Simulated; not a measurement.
YbP: the effect of functional

The system is YbP.

```
Yb P
1.0
     0.00000    2.77575    2.77575
     2.77575    0.00000    2.77575
     2.77575    2.77575    0.00000
Yb P
1 1
Direct
  0.50000 0.50000 0.50000
  0.00000 0.00000 0.00000
```

Alike in all runs:

| Property | Result |
| --- | --- |
| Program | unnamed code |
| Task | band structure |
| Potentials or basis | all-electron LAPW, scalar-relativistic |
| Cutoff | 241 eV (chosen from the basis error) |
| Basis error allowed | 0.001 eV/atom |
| k mesh | 8 × 8 × 8 |
| Occupations | fermi-dirac, width 0.05 eV |
| Spin | collinear spin, ferromagnetic start |
| Starting moments | [1.0, 0.0] μB |

| functional | pressure (GPa) | moment (μB) |
| --- | --- | --- |
| PBEsol | -1.3 | 0.00 |
| LDA | ? | ? |
| r2SCAN | 2.2 | 0.62 |

Question: What does the run with functional LDA give?

Answer: Pressure -3.9 GPa; moment 0.00 μB.

Caveats: an open f shell can end in a state above the lowest; the starting moments weren't kept (some runs).

Wall time of the runs with 2 atoms in the input: LDA band structure, 36 s; PBEsol band structure, 42 s; r2SCAN band structure, 67 s. They ran on 2 threads of Arm Neoverse V1. This isn't a like-for-like benchmark. The hosts were shared, so the times are rough. The program was a development build.
